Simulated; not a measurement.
**TaS2: stress in a strained cell**

Aim: deform TaS2 (equal xx and yy strain of -2 %) and compute stress, forces and field gradients with LAPW, PAW and all-electron datasets made for the crystal.

Program: an electronic-structure code. Level of theory: DFT PBE, scalar-relativistic. These are calculated values, not measurements.

## Step 1: The starting structure

It takes space group P6_3/mmc (No. 194, hexagonal). Conventional cell: a = 3.314 Å, b = 3.314 Å, c = 12.097 Å, α = 90.00°, β = 90.00°, γ = 120.00°. Ta (site symmetry -6m2) is surrounded by 6 S at 2.47 Å. S (site symmetry 3m) has 3 Ta at 2.47 Å as nearest neighbours.

As a file:

```xyz
6
Lattice="3.3140 0.0000 0.0000 -1.6570 2.8700 0.0000 0.0000 0.0000 12.0970" Properties=species:S:1:pos:R:3 pbc="T T T"
Ta    0.0000    0.0000    3.0242
Ta    0.0000    0.0000    9.0727
S     0.0000    1.9133    1.4662
S     1.6570    0.9567    7.5147
S     0.0000    1.9133    4.5823
S     1.6570    0.9567   10.6308
```

Atoms are numbered in the order of the input: Ta1, Ta2, S3, S4, S5, S6.

## Step 2: The deformed structure

Space group P6_3/mmc before, P6_3/mmc after.

## Step 3: All-electron LAPW

The input, input.yaml:

```yaml
crystal:
  lattice:
    - [3.2477207689, 0.0, 0.0]
    - [-1.6238603844, 2.8126086902, 0.0]
    - [0.0, 0.0, 12.097]
  atoms:
    - { symbol: Ta, position: [0.0, 0.0, 0.25] }
    - { symbol: Ta, position: [0.0, 0.0, 0.75] }
    - { symbol: S, position: [0.3333333333, 0.6666666667, 0.1212] }
    - { symbol: S, position: [0.6666666667, 0.3333333333, 0.6212] }
    - { symbol: S, position: [0.3333333333, 0.6666666667, 0.3788] }
    - { symbol: S, position: [0.6666666667, 0.3333333333, 0.8788] }
kpoints:
  mp_grid: { grid: [7, 7, 2] }
  band_path:
    path:
      - [0.0, 0.0, 0.0]
      - [0.5, 0.0, 0.0]
      - [0.3333333333, 0.3333333333, 0.0]
      - [0.0, 0.0, 0.0]
      - [0.0, 0.0, 0.5]
      - [0.5, 0.0, 0.5]
      - [0.3333333333, 0.3333333333, 0.5]
      - [0.0, 0.0, 0.5]
      - [0.5, 0.0, 0.5]
    npoints: 5
scf:
  occupations: { method: fermi_dirac, width: 0.01 }
hamiltonian:
  xc: pbe
  pseudopotentials: { kind: all_electron, lapw: { basis_error: 0.0005 } }
output:
  forces: true
  stress: true
  eigenvalues: true
```

Started as:

```bash
$ dft run input.yaml --threads 2 --pin off --max-ram 8192MiB --backend cpu --events-out ev --progress --plain --runs-dir out
```

The log of the run:

```text
LAPW: plane waves up to 8.920 Å⁻¹, error target 5.0e-4 eV per atom; small_component_spin mean_spin; S in spheres of 1.045 Å, 14 of its electrons in bands, Dirac shells []; Ta in spheres of 1.393 Å, 43 of its electrons in bands, Dirac shells []
Engine: dft
Pseudopotentials: kind: all_electron
Pseudopotential: Ta, LAPW, valence charge 43, Koelling and Harmon's equation, gaussian nucleus
Pseudopotential: S, LAPW, valence charge 14, Koelling and Harmon's equation, gaussian nucleus
Functional definition: PBE
  parameter kappa = 0.804
  parameter beta = 0.06672455060314922
  exchange = pbe_x(kappa = kappa, mu = beta*pi^2/3)
  correlation = pbe_c(beta = beta)
Crystal: 6 atoms, lattice volume = 110.501 Å³
Basis set: ecut = 303.14865302186837 eV, 1313 PW (Γ), exchange–correlation at level 2
Bands: 86, of which v1, the nominal top of the filled ones, is band 71 counted from 1 (70 counted from 0)
Symmetry: 24 space group operations
Space group: P63/mmc (ITA 194), of the structure as read, at distance tolerance 4.8e-5 Å
k-points: 16 of 98
Non-local potential: Ta, projectors of the file, none
Non-local potential: S, projectors of the file, none
Initial density: superposition of atomic densities (chi_scale 0.1, normalization cell, long waves kept (reshape's long-wave potential 0.27 eV rms))
Initial wavefunctions: plane waves of lowest kinetic energy (no species holds an atomic orbital)
Functional: x = pbe(κ = 0.804, μ = 0.2195149727645171), c = pbe(β = 0.06672455060314922)
iter 1 solved again at ethr=1.85e-3 eV; its pass at ethr=1.00e-1 eV (dr2=2.62e0 eV) is discarded
SCF iter   1: F=—  HF=-892596.067389 eV  |F-HF|=—  |Δ(HF+E_count)|=         —  Δρ=4.32e-2  dr2=2.62e0  ethr=1.85e-3  ⟨swp⟩=2.0  Hψ=8869  notcnv=0
preconditioner: auto → LDOS  [insulator: Δε(μ)=0.130 eV  Ē_g=17.010 eV  σ=0.010 eV  W_gap=0.67  n_scr=52 (ndim 8)  ℏωp=27.8 eV  f_vac=0.118  D(μ)=6.20/eV (n_scr^D=66)  ε∞_Penn≈3.7  β→1.0]
SCF iter   2: F=—  HF=-892595.265161 eV  |F-HF|=—  |Δ(HF+E_count)|=   8.02e-1  Δρ=2.26e-2  dr2=7.73e-1  ethr=1.85e-3  ⟨swp⟩=3.1  Hψ=4536  notcnv=0
SCF iter   3: F=—  HF=-892595.153249 eV  |F-HF|=—  |Δ(HF+E_count)|=   1.12e-1  Δρ=9.60e-3  dr2=1.83e-1  ethr=5.44e-4  ⟨swp⟩=3.0  Hψ=4599  notcnv=0
SCF iter   4: F=—  HF=-892595.021624 eV  |F-HF|=—  |Δ(HF+E_count)|=   1.32e-1  Δρ=5.60e-3  dr2=4.90e-2  ethr=1.29e-4  ⟨swp⟩=2.0  Hψ=4128  notcnv=0
SCF iter   5: F=—  HF=-892595.002336 eV  |F-HF|=—  |Δ(HF+E_count)|=         —  Δρ=1.96e-3  dr2=9.22e-3  ethr=3.45e-5  ⟨swp⟩=2.6  Hψ=4148  notcnv=0
the basis was enlarged: its passes take 1.9 MiB over the memory plan, 2 of 2 planned eigensolver slots
iter 6 solved again at ethr=6.11e-7 eV; its pass at ethr=6.49e-6 eV (dr2=8.68e-4 eV) is discarded
SCF iter   6: F=—  HF=-892595.001127 eV  |F-HF|=—  |Δ(HF+E_count)|=   1.21e-3  Δρ=6.16e-4  dr2=8.67e-4  ethr=6.11e-7  ⟨swp⟩=2.0  Hψ=6921  notcnv=0
SCF iter   7: F=—  HF=-892595.001065 eV  |F-HF|=—  |Δ(HF+E_count)|=   6.15e-5  Δρ=2.06e-4  dr2=3.21e-5  ethr=6.11e-7  ⟨swp⟩=2.0  Hψ=3886  notcnv=0
SCF iter   8: F=—  HF=-892595.001086 eV  |F-HF|=—  |Δ(HF+E_count)|=   2.06e-5  Δρ=7.16e-5  dr2=2.11e-6  ethr=2.26e-8  ⟨swp⟩=2.6  Hψ=3902  notcnv=0
SCF iter   9: F=—  HF=-892595.001090 eV  |F-HF|=—  |Δ(HF+E_count)|=   4.30e-6  Δρ=1.39e-5  dr2=1.04e-7  ethr=1.49e-9  ⟨swp⟩=3.0  Hψ=3952  notcnv=0
SCF iter  10: F=-892595.001090 eV  HF=-892595.001090 eV  |F-HF|=8.85e-9  |Δ(HF+E_count)|=   1.25e-7  Δρ=3.00e-6  dr2=3.19e-9  ethr=7.33e-11  ⟨swp⟩=3.0  Hψ=3941  notcnv=0
SCF 1 converged in 10 iterations: F = -892595.001090 eV  dr2 = 3.19e-9
NSCF: frozen V_eff on 41 k-points
SCF converged after 10 iterations
Free energy (F): -892595.001090 eV
Harris-Foulkes:  -892595.001090 eV  (|F-HF|=8.85e-9)
Internal energy: -892594.999019 eV  (E = F + TS)
E sigma→0 (E₀):  -892595.000055 eV
Entropy (-TS):   -0.002071 eV (-0.345 meV/atom)
Fermi energy:    12.936715 eV
--- Per-component energies (eV) ---
  E_band       = -13880.130659
  E_kinetic    = 991532.929061
  E_xc         = -20043.112848
  E_electrostatic = -1864084.815233  (all electrons and nuclei)
  E_smearing   = -0.002071  (= −TS)
  E_closure    = 0.000000  (closes the sum)
  E_atoms      = -892553.068878  (free atoms, spherical and without spin; not in F)
  Σ components = -892595.001090   (vs F -892595.001090, Δ=0.00e0)
  Basis errors (estimates in eV, not in F): energy 2.5e-4 per atom: plane waves 2.3e-4 (1.3e-4 summed), levels above the bands 0.0e0, relativity 1.7e-8, radial functions 2.3e-5, core shells 3.0e-8; eigenvalues (radial functions only) 5.6e-7; not estimated: angular momenta, meshes, grids; target (lapw.basis_error) 5.0e-4; muffin-tin radii S 1.045 Å, Ta 1.393 Å
--- Forces (eV/Å), atoms counted from 1 ---
  atom   1  Ta    -0.00000000    -0.00000000     0.00000000
  atom   2  Ta     0.00000000     0.00000000     0.00000000
  atom   3  S      0.00000000     0.00000000    -0.50105256
  atom   4  S     -0.00000000    -0.00000000    -0.50105256
  atom   5  S      0.00000000     0.00000000     0.50105256
  atom   6  S     -0.00000000    -0.00000000     0.50105256
  max |Σ_I F_I| component: 1.62e-17 eV/Å
--- Stress (GPa, compression-positive) ---
       10.166238       0.000000       0.000000
        0.000000      10.166238       0.000000
        0.000000       0.000000       7.376699
  P = ⅓ Tr σ = 9.2364 GPa (92.364 kbar)
--- Band table (eV; the first three rows and the last of 16) ---
  k-point 0: bands = ["-382.1528", "-382.1528", "-382.1528", "-382.1528", "-382.1364", "-382.1364", "-203.7108", "-203.7108", "-203.7108", "-203.7108", "-203.6989", "-203.6989", "-203.6923", "-203.6923", "-203.6923", "-203.6923", "-192.1023", "-192.1023", "-192.1023", "-192.1023", "-136.8814", "-136.8814", "-136.8814", "-136.8814", "-136.8814", "-136.8814", "-136.8814", "-136.8814", "-136.8568", "-136.8568", "-136.8568", "-136.8568", "-54.7801", "-54.7801", "-21.3741", "-21.3740", "-21.1853", "-21.1853", "-21.1853", "-21.1853", "-6.6230", "-6.6230", "-6.5882", "-6.5882", "-6.5879", "-6.5879", "-6.5879", "-6.5879", "-6.5831", "-6.5831", "-6.5733", "-6.5733", "-6.5733", "-6.5733", "-1.5198", "-1.2409", "0.0035", "0.5228", "6.4742", "7.6967", "10.1932", "10.5349", "10.5349", "10.5718", "10.5718", "11.7316", "11.7316", "11.7657", "11.7657", "12.6391", "13.4285", "14.6665", "16.3224", "16.3224", "16.4369", "16.4369", "16.5351", "16.5351", "16.5569", "16.5569", "18.0594", "18.2629", "21.1407", "21.6886", "22.6324", "23.3895"]
  k-point 1: bands = ["-382.1528", "-382.1528", "-382.1528", "-382.1528", "-382.1364", "-382.1364", "-203.7108", "-203.7108", "-203.7108", "-203.7108", "-203.6989", "-203.6989", "-203.6923", "-203.6923", "-203.6923", "-203.6923", "-192.1023", "-192.1023", "-192.1023", "-192.1023", "-136.8814", "-136.8814", "-136.8814", "-136.8814", "-136.8814", "-136.8814", "-136.8814", "-136.8814", "-136.8568", "-136.8568", "-136.8568", "-136.8568", "-54.7801", "-54.7801", "-21.3741", "-21.3741", "-21.1853", "-21.1853", "-21.1853", "-21.1853", "-6.6230", "-6.6230", "-6.5882", "-6.5882", "-6.5879", "-6.5879", "-6.5879", "-6.5879", "-6.5831", "-6.5831", "-6.5733", "-6.5733", "-6.5733", "-6.5733", "-1.3988", "-1.3988", "0.2763", "0.2763", "6.9894", "6.9894", "10.5530", "10.5530", "10.5530", "10.5530", "11.2712", "11.2712", "11.7491", "11.7491", "11.7491", "11.7491", "14.2971", "14.2971", "16.3570", "16.3570", "16.3570", "16.3570", "16.5697", "16.5697", "16.5697", "16.5697", "18.1654", "18.1654", "21.3772", "21.3772", "23.2460", "23.2460"]
  k-point 2: bands = ["-382.1528", "-382.1528", "-382.1528", "-382.1528", "-382.1364", "-382.1364", "-203.7108", "-203.7108", "-203.7108", "-203.7108", "-203.6989", "-203.6989", "-203.6923", "-203.6923", "-203.6923", "-203.6923", "-192.1023", "-192.1023", "-192.1023", "-192.1023", "-136.8814", "-136.8814", "-136.8814", "-136.8814", "-136.8814", "-136.8814", "-136.8814", "-136.8814", "-136.8568", "-136.8568", "-136.8568", "-136.8568", "-54.7763", "-54.7763", "-21.3591", "-21.3590", "-21.2627", "-21.2627", "-21.2029", "-21.2029", "-6.6182", "-6.6182", "-6.5906", "-6.5905", "-6.5878", "-6.5878", "-6.5858", "-6.5858", "-6.5843", "-6.5843", "-6.5758", "-6.5758", "-6.5738", "-6.5738", "-1.2065", "-0.9304", "0.1209", "0.5950", "6.8471", "8.0543", "9.6924", "9.7691", "9.7706", "10.7958", "10.8572", "10.8733", "11.2468", "11.3349", "11.5527", "12.6408", "13.3175", "13.9162", "15.8727", "16.2094", "16.3788", "16.4563", "16.6153", "16.6795", "16.9065", "17.1471", "19.4082", "19.6730", "21.9019", "22.3063", "22.6091", "22.7440"]
  k-point 15: bands = ["-382.1528", "-382.1528", "-382.1528", "-382.1528", "-382.1364", "-382.1364", "-203.7108", "-203.7108", "-203.7108", "-203.7108", "-203.6989", "-203.6989", "-203.6923", "-203.6923", "-203.6923", "-203.6923", "-192.1023", "-192.1023", "-192.1023", "-192.1023", "-136.8814", "-136.8814", "-136.8814", "-136.8814", "-136.8814", "-136.8814", "-136.8814", "-136.8814", "-136.8568", "-136.8568", "-136.8568", "-136.8568", "-54.7582", "-54.7582", "-21.5098", "-21.5098", "-21.3975", "-21.3975", "-21.2870", "-21.2870", "-6.6092", "-6.6092", "-6.5951", "-6.5951", "-6.5913", "-6.5913", "-6.5836", "-6.5836", "-6.5801", "-6.5801", "-6.5801", "-6.5801", "-6.5739", "-6.5739", "0.7565", "0.7565", "0.9504", "0.9504", "7.7818", "7.7818", "7.8203", "7.8203", "9.1141", "9.1141", "9.5371", "9.5371", "10.0169", "10.0169", "11.1681", "11.1681", "13.4406", "13.4406", "15.9978", "15.9978", "17.0830", "17.0830", "18.0228", "18.0228", "18.9891", "18.9891", "20.0882", "20.0882", "20.9634", "20.9634", "22.8563", "22.8563"]
```

Wall time 59 s (2 threads of Arm Neoverse V2, shared host); peak memory 0.65 GiB.

This run gives: pressure 9.24 GPa; no gap; largest force 0.501 eV/Å.

## Step 4: Frozen-core PAW

Edit input.yaml of step 3 so:

```diff
@@ -14,14 +14,2 @@
   mp_grid: { grid: [7, 7, 2] }
-  band_path:
-    path:
-      - [0.0, 0.0, 0.0]
-      - [0.5, 0.0, 0.0]
-      - [0.3333333333, 0.3333333333, 0.0]
-      - [0.0, 0.0, 0.0]
-      - [0.0, 0.0, 0.5]
-      - [0.5, 0.0, 0.5]
-      - [0.3333333333, 0.3333333333, 0.5]
-      - [0.0, 0.0, 0.5]
-      - [0.5, 0.0, 0.5]
-    npoints: 5
 scf:
@@ -30,3 +18,3 @@
   xc: pbe
-  pseudopotentials: { kind: all_electron, lapw: { basis_error: 0.0005 } }
+  pseudopotentials: { kind: paw }
 output:
@@ -35 +23,2 @@
   eigenvalues: true
+  efg: { contact_densities: true }
```

Started as:

```bash
$ dft run input.yaml --threads 2 --pin off --max-ram 8192MiB --backend cpu --events-out ev --progress --plain --runs-dir out
```

The log of the run:

```text
Ta: output.efg is read without spin–orbit coupling, which moves field gradients at and beside such atoms by some per cent and up to a factor of two; PAW files take it under magnetization.noncollinear and magnetization.spin_orbit
[... 1 set-up line as earlier in the session ...]
Pseudopotentials: kind: paw
Pseudopotential: Ta, paw, valence charge 13, recommended cutoff 420 eV (normal)
Pseudopotential: S, paw, valence charge 6, recommended cutoff 420 eV (normal)
[... 5 set-up lines as earlier in the session ...]
Crystal: 6 atoms, lattice volume = 110.501 Å³
Basis set: ecut = 420 eV, 2177 PW (Γ), exchange–correlation on 48×48×162 points (8 copies of the dense FFT grid, shifted against one another)
Bands: 31, of which v1, the nominal top of the filled ones, is band 25 counted from 1 (24 counted from 0)
[... 2 set-up lines as earlier in the session ...]
k-points: 16 of 98
Non-local potential: Ta, projectors of the file, l = 0: 3, l = 1: 2, l = 2: 2, l = 3: 1
Non-local potential: S, projectors of the file, l = 0: 2, l = 1: 2, l = 2: 2
PAW form: soft (Blöchl's): semilocal exchange-correlation on the pseudo side does not see the compensation charge
PAW one-centre angular grid: Ta, 590 points (default); XC on 64 Gauss nodes
PAW one-centre angular grid: S, 110 points (default); XC on 64 Gauss nodes
Initial density: superposition of atomic densities (neutral atoms: chi_scale 0, normalization atom), corrected by the library's trained network
Initial wavefunctions: pseudopotential atomic-orbital guess
[... 1 set-up line as earlier in the session ...]
SCF iter   1: F=—  HF=-23478.847143 eV  |F-HF|=—  |Δ(HF+E_count)|=         —  Δρ=3.58e-3  dr2=5.85e-3  ethr=1.77e-3  ⟨swp⟩=6.1  Hψ=2308  notcnv=0
preconditioner: auto → Resta (q_TF=auto, 2.391 Å⁻¹)  ε∞=6.9  [insulator: Δε(μ)=0.051 eV  Ē_g=8.485 eV  σ=0.010 eV  W_gap=0.68  n_scr=26 (ndim 8)  ℏωp=20.6 eV  f_vac=0.008  D(μ)=6.46/eV (n_scr^D=66)  ε∞_Penn≈6.9]
SCF iter   2: F=—  HF=-23478.851022 eV  |F-HF|=—  |Δ(HF+E_count)|=   3.88e-3  Δρ=2.05e-3  dr2=1.80e-3  ethr=1.17e-5  ⟨swp⟩=2.7  Hψ=916  notcnv=0  defer=24
SCF iter   3: F=—  HF=-23478.854492 eV  |F-HF|=—  |Δ(HF+E_count)|=   3.47e-3  Δρ=2.03e-4  dr2=1.01e-4  ethr=3.59e-6  ⟨swp⟩=2.0  Hψ=812  notcnv=0  defer=8
automatic band count: iteration 3 solves 30 bands in place of 31: the levels show a gap, and the empty bands left out lie too high to hold charge; the band table lists the bands solved (type scf.n_extra_bands for more)
SCF iter   4: F=—  HF=-23478.854496 eV  |F-HF|=—  |Δ(HF+E_count)|=   4.48e-6  Δρ=7.70e-5  dr2=1.44e-5  ethr=2.01e-7  ⟨swp⟩=2.4  Hψ=658  notcnv=0  defer=8
SCF iter   5: F=—  HF=-23478.854471 eV  |F-HF|=—  |Δ(HF+E_count)|=   2.50e-5  Δρ=1.84e-5  dr2=5.58e-7  ethr=2.87e-8  ⟨swp⟩=2.0  Hψ=677  notcnv=0  defer=8
SCF iter   6: F=-23478.854471 eV  HF=-23478.854471 eV  |F-HF|=2.67e-8  |Δ(HF+E_count)|=   2.06e-7  Δρ=3.97e-6  dr2=3.33e-8  ethr=2.00e-10  ⟨swp⟩=6.8  Hψ=2110  notcnv=0
SCF 1 converged in 6 iterations: F = -23478.854471 eV  dr2 = 3.33e-8
SCF converged after 6 iterations
Free energy (F): -23478.854471 eV
Harris-Foulkes:  -23478.854471 eV  (|F-HF|=2.67e-8)
Internal energy: -23478.852409 eV  (E = F + TS)
E sigma→0 (E₀):  -23478.853440 eV
Entropy (-TS):   -0.002063 eV (-0.344 meV/atom)
Fermi energy:    10.308850 eV
--- Per-component energies (eV) ---
  E_band       = -345.396329
  E_kinetic    = 1168.953976
  E_local      = -2821.993595  (includes V_loc(G=0)·N_el)
  E_nonlocal   = 143.668634
  E_hartree    = 1087.329678
  E_xc         = -829.585402
  E_vxc        = -763.477861  (∫ρ·V_xc dr)
  E_paw        = -19195.425109  (= ΣΔE_a)
  E_vpaw       = -247.211680  (= ΣTr[D̂ρ^β])
  E_aug_tail   = 0.000306  (compensation charges beyond the density's cutoff)
  E_ewald      = -3031.800897
  E_smearing   = -0.002063  (= −TS)
  E_closure    = 0.000000  (closes the sum)
  Σ components = -23478.854471   (vs F -23478.854471, Δ=0.00e0)
--- Forces (eV/Å), atoms counted from 1 ---
  atom   1  Ta    -0.00000000     0.00000000     0.00000000
  atom   2  Ta     0.00000000    -0.00000000     0.00000000
  atom   3  S     -0.00000000     0.00000000    -0.50254941
  atom   4  S      0.00000000    -0.00000000    -0.50254941
  atom   5  S     -0.00000000     0.00000000     0.50254941
  atom   6  S      0.00000000    -0.00000000     0.50254941
  max |Σ_I F_I| component: 1.11e-16 eV/Å
--- Stress (GPa, compression-positive) ---
       10.152211       0.000000       0.000000
        0.000000      10.152211       0.000000
        0.000000       0.000000       7.378998
  P = ⅓ Tr σ = 9.2278 GPa (92.278 kbar)
--- PAW observables at the nuclei: V_zz in 10²¹ V/m², potentials from the cell's mean, atoms counted from 1 ---
  atom   1  Ta V_zz =   -17.278714   η = 0.0000   by run symmetry: allowed
            electrostatic potential = -14489.139073 V   contact ρ = 8154460.224916 e/Å³
  atom   2  Ta V_zz =   -17.278714   η = 0.0000   by run symmetry: allowed
            electrostatic potential = -14489.139073 V   contact ρ = 8154460.224916 e/Å³
  atom   3  S  V_zz =    -3.099289   η = 0.0000   by run symmetry: allowed
            electrostatic potential = -1638.380301 V   contact ρ = 19769.335424 e/Å³
  atom   4  S  V_zz =    -3.099289   η = 0.0000   by run symmetry: allowed
            electrostatic potential = -1638.380301 V   contact ρ = 19769.335424 e/Å³
  atom   5  S  V_zz =    -3.099289   η = 0.0000   by run symmetry: allowed
            electrostatic potential = -1638.380301 V   contact ρ = 19769.335424 e/Å³
  atom   6  S  V_zz =    -3.099289   η = 0.0000   by run symmetry: allowed
            electrostatic potential = -1638.380301 V   contact ρ = 19769.335424 e/Å³
--- Band table (eV; the first three rows and the last of 16) ---
  k-point 0: bands = ["-57.3970", "-57.3970", "-23.9897", "-23.9896", "-23.8027", "-23.8027", "-23.8027", "-23.8027", "-4.1530", "-3.8749", "-2.6287", "-2.1109", "3.8476", "5.0710", "7.5624", "7.9055", "7.9055", "7.9424", "7.9424", "9.1022", "9.1022", "9.1362", "9.1362", "10.0124", "10.8030", "12.0444", "13.6978", "13.6978", "13.8122", "13.8122"]
  k-point 1: bands = ["-57.3970", "-57.3970", "-23.9896", "-23.9896", "-23.8027", "-23.8027", "-23.8027", "-23.8027", "-4.0323", "-4.0323", "-2.3567", "-2.3567", "4.3629", "4.3629", "7.9236", "7.9236", "7.9236", "7.9236", "8.6423", "8.6423", "9.1196", "9.1196", "9.1196", "9.1196", "11.6739", "11.6739", "13.7323", "13.7323", "13.7323", "13.7323"]
  k-point 2: bands = ["-57.3932", "-57.3932", "-23.9747", "-23.9746", "-23.8801", "-23.8801", "-23.8203", "-23.8203", "-3.8396", "-3.5643", "-2.5118", "-2.0392", "4.2199", "5.4282", "7.0627", "7.1394", "7.1398", "8.1662", "8.2275", "8.2432", "8.6174", "8.7054", "8.9241", "10.0152", "10.6919", "11.2922", "13.2472", "13.5844", "13.7536", "13.8313"]
  k-point 15: bands = ["-57.3750", "-57.3750", "-24.1273", "-24.1273", "-24.0149", "-24.0149", "-23.9025", "-23.9025", "-1.8779", "-1.8779", "-1.6879", "-1.6879", "5.1526", "5.1526", "5.1914", "5.1914", "6.4861", "6.4861", "6.9085", "6.9085", "7.3885", "7.3885", "8.5430", "8.5430", "10.8128", "10.8128", "13.3722", "13.3722", "14.4581", "14.4581"]
```

It took 2.8 s on 2 threads of Arm Neoverse V2, shared host; peak memory 0.44 GiB.

In short: pressure 9.23 GPa; no gap; largest force 0.503 eV/Å; Vzz Ta1 -17.28 (η = 0.00), S3 -3.10 (η = 0.00) (10²¹ V/m²).

[end of part 1 of 2]
